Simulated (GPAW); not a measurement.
# LuP (Fm-3m) in GPAW: single point with LDA

Aim: the single point of LuP with LDA.

Program: GPAW 26.7.0. These are calculated values, not measurements. Logs are shortened: lines on timing, memory, paths and dates and some standing lists are left out, and cuts for length are marked. The log counts tension as positive stress, the text compression.

**1. Starting point**

The structure is cubic, space group Fm-3m (No. 225). Conventional cell: a = 5.524 Å, b = 5.524 Å, c = 5.524 Å, α = 90.00°, β = 90.00°, γ = 90.00°. Lu (site symmetry m-3m) is surrounded by 6 P at 2.76 Å. P (site symmetry m-3m) has 6 Lu at 2.76 Å as nearest neighbours.

The cell comes from a database or a generator and needn't be the stable form of this composition.

**2. Single point, LDA**

run.py

```python
import spglib
from ase import Atoms
from ase.dft.bandgap import bandgap
from ase.io import read, write
from ase.units import GPa
from gpaw import GPAW, PW

atoms = read('LuP.cif')
cell, positions, numbers = spglib.find_primitive(
    (atoms.cell[:], atoms.get_scaled_positions(), atoms.numbers), symprec=1e-4)
atoms = Atoms(numbers, cell=cell, scaled_positions=positions, pbc=True)

calc = GPAW(mode=PW(600),
            xc='LDA',
            kpts={'size': (7, 7, 7), 'gamma': True},
            occupations={'name': 'fermi-dirac', 'width': 0.05},
            nbands=29,
            convergence={'density': 1e-05, 'energy': 1e-05},
            maxiter=80,
            txt='gpaw.txt')
atoms.calc = calc
energy = atoms.get_potential_energy()
forces = atoms.get_forces()
stress = atoms.get_stress()
calc.write('gs.gpw')
write('result.traj', atoms)
print(f'Energy: {energy:.6f} eV')
print('Forces (eV/A):')
print(forces.round(4))
print('Stress (GPa):', (stress / GPa).round(3))
print('Fermi level:', round(calc.get_fermi_level(), 4), 'eV')
print(f'Gap: {bandgap(calc)[0]:.4f} eV, direct: {bandgap(calc, direct=True)[0]:.4f} eV')
```

LuP.cif

```cif
data_LuP
_cell_length_a 5.52371497
_cell_length_b 5.52371497
_cell_length_c 5.52371497
_cell_angle_alpha 90.00000000
_cell_angle_beta 90.00000000
_cell_angle_gamma 90.00000000
_space_group_name_H-M_alt 'Fm-3m'
_space_group_name_Hall '-F 4 2 3'
_space_group_IT_number 225
loop_
_space_group_symop_operation_xyz
'x,y,z'
'-x,-y,-z'
'-y,x,z'
'y,-x,-z'
'-x,-y,z'
'x,y,-z'
'y,-x,z'
'-y,x,-z'
'x,-y,-z'
'-x,y,z'
'-y,-x,-z'
'y,x,z'
'-x,y,-z'
'x,-y,z'
'y,x,-z'
'-y,-x,z'
'z,x,y'
'-z,-x,-y'
'z,-y,x'
'-z,y,-x'
'z,-x,-y'
'-z,x,y'
'z,y,-x'
'-z,-y,x'
'-z,x,-y'
'z,-x,y'
'-z,-y,-x'
'z,y,x'
'-z,-x,y'
'z,x,-y'
'-z,y,x'
'z,-y,-x'
'y,z,x'
'-y,-z,-x'
'x,z,-y'
'-x,-z,y'
'-y,z,-x'
'y,-z,x'
'-x,z,y'
'x,-z,-y'
'-y,-z,x'
'y,z,-x'
'-x,-z,-y'
'x,z,y'
'y,-z,-x'
'-y,z,x'
'x,-z,y'
'-x,z,-y'
'x,y+1/2,z+1/2'
'-x,-y+1/2,-z+1/2'
'-y,x+1/2,z+1/2'
'y,-x+1/2,-z+1/2'
[... 63 lines left out ...]
'-z+1/2,y,-x+1/2'
'z+1/2,-x,-y+1/2'
'-z+1/2,x,y+1/2'
'z+1/2,y,-x+1/2'
'-z+1/2,-y,x+1/2'
'-z+1/2,x,-y+1/2'
'z+1/2,-x,y+1/2'
'-z+1/2,-y,-x+1/2'
'z+1/2,y,x+1/2'
'-z+1/2,-x,y+1/2'
'z+1/2,x,-y+1/2'
'-z+1/2,y,x+1/2'
'z+1/2,-y,-x+1/2'
'y+1/2,z,x+1/2'
'-y+1/2,-z,-x+1/2'
'x+1/2,z,-y+1/2'
'-x+1/2,-z,y+1/2'
'-y+1/2,z,-x+1/2'
'y+1/2,-z,x+1/2'
'-x+1/2,z,y+1/2'
'x+1/2,-z,-y+1/2'
'-y+1/2,-z,x+1/2'
'y+1/2,z,-x+1/2'
'-x+1/2,-z,-y+1/2'
'x+1/2,z,y+1/2'
'y+1/2,-z,-x+1/2'
'-y+1/2,z,x+1/2'
'x+1/2,-z,y+1/2'
'-x+1/2,z,-y+1/2'
'x+1/2,y+1/2,z'
'-x+1/2,-y+1/2,-z'
'-y+1/2,x+1/2,z'
'y+1/2,-x+1/2,-z'
'-x+1/2,-y+1/2,z'
'x+1/2,y+1/2,-z'
'y+1/2,-x+1/2,z'
'-y+1/2,x+1/2,-z'
'x+1/2,-y+1/2,-z'
'-x+1/2,y+1/2,z'
'-y+1/2,-x+1/2,-z'
'y+1/2,x+1/2,z'
'-x+1/2,y+1/2,-z'
'x+1/2,-y+1/2,z'
'y+1/2,x+1/2,-z'
'-y+1/2,-x+1/2,z'
'z+1/2,x+1/2,y'
'-z+1/2,-x+1/2,-y'
'z+1/2,-y+1/2,x'
'-z+1/2,y+1/2,-x'
'z+1/2,-x+1/2,-y'
'-z+1/2,x+1/2,y'
'z+1/2,y+1/2,-x'
'-z+1/2,-y+1/2,x'
'-z+1/2,x+1/2,-y'
'z+1/2,-x+1/2,y'
'-z+1/2,-y+1/2,-x'
'z+1/2,y+1/2,x'
'-z+1/2,-x+1/2,y'
'z+1/2,x+1/2,-y'
'-z+1/2,y+1/2,x'
'z+1/2,-y+1/2,-x'
'y+1/2,z+1/2,x'
'-y+1/2,-z+1/2,-x'
'x+1/2,z+1/2,-y'
'-x+1/2,-z+1/2,y'
'-y+1/2,z+1/2,-x'
'y+1/2,-z+1/2,x'
'-x+1/2,z+1/2,y'
'x+1/2,-z+1/2,-y'
'-y+1/2,-z+1/2,x'
'y+1/2,z+1/2,-x'
'-x+1/2,-z+1/2,-y'
'x+1/2,z+1/2,y'
'y+1/2,-z+1/2,-x'
'-y+1/2,z+1/2,x'
'x+1/2,-z+1/2,y'
'-x+1/2,z+1/2,-y'
loop_
_atom_site_label
_atom_site_type_symbol
_atom_site_symmetry_multiplicity
_atom_site_Wyckoff_symbol
_atom_site_fract_x
_atom_site_fract_y
_atom_site_fract_z
_atom_site_occupancy
Lu1 Lu 4 a 0.0000000000 0.0000000000 0.0000000000 1
P1 P 4 b 0.5000000000 0.0000000000 0.0000000000 1
```

Potentials or basis: the program's PAW data sets (release 1.2.1) made for this functional, pw.

Launch:

```
$ OMP_NUM_THREADS=1 python run.py
```

gpaw.txt:

```text
__  _  _
 | _ |_)|_||  |
 |__||  | ||/\| - 26.7.0

Input parameters:
  mode=PW(ecut=600.0),
  convergence={'density': 1e-05, 'energy': 1e-05},
  kpts=MonkhorstPack(size=(7, 7, 7), gamma=True),
  maxiter=80,
  nbands=29,
  occupations=Occupations(name='fermi-dirac', width=0.05),
  xc=XC(name='LDA')

Diagonalizing LCAO Hamiltonian
Converting LCAO to pw mode

                P

       Lu

Atoms  # Å, Bohr magnetons
|   | symbol |        x |        y |        z |    initial magnetic moments |
|---|--------|----------|----------|----------|-----------------------------|
| 0 |     Lu | 0.000000 | 0.000000 | 0.000000 | ( 0.0000,  0.0000,  0.0000) |
| 1 |      P | 2.761857 | 2.761857 | 2.761857 | ( 0.0000,  0.0000,  0.0000) |

Unit cell  # Å
| periodic |        x |        y |        z |  lengths |    angles |
|----------|----------|----------|----------|----------|-----------|
|      yes | 0.000000 | 2.761857 | 2.761857 | 3.905856 | 60.000000 |
|      yes | 2.761857 | 0.000000 | 2.761857 | 3.905856 | 60.000000 |
|      yes | 2.761857 | 2.761857 | 0.000000 | 3.905856 | 60.000000 |

Number of symmetries: 48
Symmetry operations  # r_c * U_cc + t_c -> r_c
|    | kind |            matrix            |
|----|------|------------------------------|
|  0 |  σ   |  1, 0, 0,  1, 0,-1,  1,-1, 0 |
|  1 |  C2  |  1, 0, 0,  1,-1, 0,  1, 0,-1 |
|  2 |  E   |  1, 0, 0,  0, 1, 0,  0, 0, 1 |
|  3 |  σ   |  1, 0, 0,  0, 0, 1,  0, 1, 0 |
|  4 |  C4  |  1, 0,-1,  1, 0, 0,  1,-1, 0 |
|  5 |  S6  |  1, 0,-1,  1,-1, 0,  1, 0, 0 |
|  6 |  σ   |  1, 0,-1,  0, 1,-1,  0, 0,-1 |
|  7 |  C3  |  1, 0,-1,  0, 0,-1,  0, 1,-1 |
|  8 |  S6  |  1,-1, 0,  1, 0, 0,  1, 0,-1 |
|  9 |  C4  |  1,-1, 0,  1, 0,-1,  1, 0, 0 |
| 10 |  C3  |  1,-1, 0,  0,-1, 1,  0,-1, 0 |
| 11 |  σ   |  1,-1, 0,  0,-1, 0,  0,-1, 1 |
| 12 |  σ   |  0, 1, 0,  1, 0, 0,  0, 0, 1 |
| 13 |  C4  |  0, 1, 0,  0, 1,-1, -1, 1, 0 |
| 14 |  C3  |  0, 1, 0,  0, 0, 1,  1, 0, 0 |
| 15 |  S6  |  0, 1, 0, -1, 1, 0,  0, 1,-1 |
| 16 |  C2  |  0, 1,-1,  1, 0,-1,  0, 0,-1 |
| 17 |  σ   |  0, 1,-1,  0, 1, 0, -1, 1, 0 |
| 18 |  S4  |  0, 1,-1,  0, 0,-1,  1, 0,-1 |
| 19 |  C4  |  0, 1,-1, -1, 1, 0,  0, 1, 0 |
| 20 |  C3  |  0, 0, 1,  1, 0, 0,  0, 1, 0 |
| 21 |  σ   |  0, 0, 1,  0, 1, 0,  1, 0, 0 |
| 22 |  S6  |  0, 0, 1,  0,-1, 1, -1, 0, 1 |
| 23 |  C4  |  0, 0, 1, -1, 0, 1,  0,-1, 1 |
| 24 |  S4  |  0, 0,-1,  1, 0,-1,  0, 1,-1 |
| 25 |  C3  |  0, 0,-1,  0, 1,-1,  1, 0,-1 |
| 26 |  C2  |  0, 0,-1,  0,-1, 0, -1, 0, 0 |
| 27 |  S6  |  0, 0,-1, -1, 0, 0,  0,-1, 0 |
| 28 |  S4  |  0,-1, 1,  1,-1, 0,  0,-1, 0 |
| 29 |  C4  |  0,-1, 1,  0, 0, 1, -1, 0, 1 |
| 30 |  C2  |  0,-1, 1,  0,-1, 0,  1,-1, 0 |
| 31 |  σ   |  0,-1, 1, -1, 0, 1,  0, 0, 1 |
| 32 |  C3  |  0,-1, 0,  1,-1, 0,  0,-1, 1 |
| 33 |  S6  |  0,-1, 0,  0, 0,-1, -1, 0, 0 |
| 34 |  S4  |  0,-1, 0,  0,-1, 1,  1,-1, 0 |
| 35 |  C2  |  0,-1, 0, -1, 0, 0,  0, 0,-1 |
| 36 |  C2  | -1, 1, 0,  0, 1, 0,  0, 1,-1 |
| 37 |  S6  | -1, 1, 0,  0, 1,-1,  0, 1, 0 |
| 38 |  S4  | -1, 1, 0, -1, 0, 1, -1, 0, 0 |
| 39 |  C3  | -1, 1, 0, -1, 0, 0, -1, 0, 1 |
| 40 |  S6  | -1, 0, 1,  0, 0, 1,  0,-1, 1 |
| 41 |  C2  | -1, 0, 1,  0,-1, 1,  0, 0, 1 |
| 42 |  C3  | -1, 0, 1, -1, 1, 0, -1, 0, 0 |
| 43 |  S4  | -1, 0, 1, -1, 0, 0, -1, 1, 0 |
| 44 |  C2  | -1, 0, 0,  0, 0,-1,  0,-1, 0 |
| 45 |  i   | -1, 0, 0,  0,-1, 0,  0, 0,-1 |
| 46 |  σ   | -1, 0, 0, -1, 1, 0, -1, 0, 1 |
[... 62 lines left out ...]
    |   5p |  6.000 |     -31.786 |    1.164 |
    |   6p |  0.000 |      -1.396 |    1.164 |
    |   5d |  1.000 |      -1.916 |    1.164 |
    |   4f | 14.000 |      -9.801 |    1.164 |
    |    d |        |      25.296 |    1.164 |
    |    f |        |      17.411 |    1.164 |

    Using partial waves for Lu as LCAO basis

  P:
    name:    Phosphorus
    Z:       15.0
    valence: 5
    core:    10
    charge:  0.0  # [|e|]
    compensation charges:
      type: gauss
      rc: 0.30  # [Å]
      lmax: 2
    cutoffs:
      filter: 1.69  # [Å]
      core: 1.81  # [Å]
    projectors
    | kind |    occ | energy [eV] | rcut [Å] |
    |------|--------|-------------|----------|
    |   3s |  2.000 |     -14.015 |    0.953 |
    |   3p |  3.000 |      -5.596 |    0.953 |
    |    s |        |      13.197 |    0.953 |
    |    p |        |      21.615 |    0.953 |
    |    d |        |       0.000 |    0.953 |

    Using partial waves for P as LCAO basis

Reference energy: -405319.764882  # eV

eigensolver:
  PPCG
  Converge bands: occupied
  niter=2

density mixing:
  MSR1-Mixer
  Pratt-step length: 0.05
  Maximum mixing coefficient: 0.75
  Old densities: 10
  SVD Regularization: 0.005
  Good broyden scale: 1.0
  Trust region scale: 1.0
  Backstep threshold: 4.0
  History deletion threshold: 6.0
  Fourier metric: weight=20.0, sigma=0.015

occupation numbers:
  Fermi-Dirac:
    width: 0.0500  # eV

poisson solver:
  ecut: 4800.0  # eV

xc functional:
  name: None

convergence criteria:
- Maximum integral of absolute [dens]ity change: 1e-05 electrons / valence electron
- Maximum [total energy] change in last 3 cyles: 1e-05 eV / valence electron
- Maximum integral of absolute [eigenst]ate change: 4e-08 eV^2 / valence electron
maximum number of iterations: 80

SCF iterations
|iter     | |      energy | eigst |  dens |
|---------|-|-------------|-------|-------|
|iter:   1| |  -14.408918 | -0.78 |       |
|iter:   2| |  -14.260556 | -2.91 | -1.30 |
|iter:   3| |  -13.844645 | -2.01 | -1.34 |
|iter:   4| |  -13.844225 | -3.99 | -1.90 |
|iter:   5| |  -13.844823 | -3.89 | -2.21 |
|iter:   6| |  -13.844807 | -5.44 | -3.45 |
|iter:   7| |  -13.844807c| -6.81 | -4.09 |
|iter:   8| |  -13.844807c| -7.39 | -4.31 |
|iter:   9| |  -13.844807c| -7.82c| -4.87 |
|iter:  10| |  -13.844807c| -8.99c| -5.64c|

Converged in 10 steps
Energy contributions relative to reference atoms: (reference = -405319.764882)

Energy contributions:
  Kinetic:           5.774663
  Coulomb:          -5.625971
  Zero:             -0.152993
  External:          0.000000
  Xc:              -13.839292
  Entropy:          -0.002429
  Spinorbit:         0.000000
  ----------------------------
  Free energy:     -13.846022
  Extrapolated:    -13.844807

dipole moment: (-25.315054, -25.315054, -25.315054)  # |e|*Ang

Fermi level: 7.892
Eigenvalues  # (at kpt = [0.000, 0.000, 0.000])
| band index |      eig [eV] | occ [0-2] |
|------------|---------------|-----------|
|          0 |       -47.734 |     2.000 |
|        ... |               |           |
|          4 |        -3.031 |     2.000 |
|          5 |         3.467 |     2.000 |
|          6 |         3.467 |     2.000 |
|          7 |         3.467 |     2.000 |
|          8 |         3.511 |     2.000 |
|          9 |         3.570 |     2.000 |
[... 8 lines left out ...]
|         18 |        10.403 |     0.000 |
|         19 |        10.403 |     0.000 |
|        ... |               |           |
|         28 |        26.991 |     0.000 |

No gap
No difference between direct/indirect transitions

Forces  # eV/Ang
|       x |       y |       z |
|---------|---------|---------|
| 0.00000 | 0.00000 | 0.00000 |  # Lu   0
| 0.00000 | 0.00000 | 0.00000 |  # P    1

Stress tensor  # eV/Ang^3
|         x |         y |         z |
|-----------|-----------|-----------|
|  0.038906 |  0.000000 | -0.000000 |
|  0.000000 |  0.038906 | -0.000000 |
| -0.000000 | -0.000000 |  0.038906 |

# Writing to gs.gpw (mode='')
```

It took 22 s on 1 thread of Arm Neoverse V1, shared host; peak memory 0.18 GiB.

What came out:

| Quantity | Value |
| --- | --- |
| Free energy | -13.8460 eV |
| Pressure | -6.2 GPa |
| Band gap on the k mesh | none (metal or under the smearing width) |

Caveat: the cutoff is short for stress and forces, so pressures can be off by a GPa or more; one-centre terms of the f shell are cut off. Spin-orbit coupling is left out, which matters for the levels of Lu.
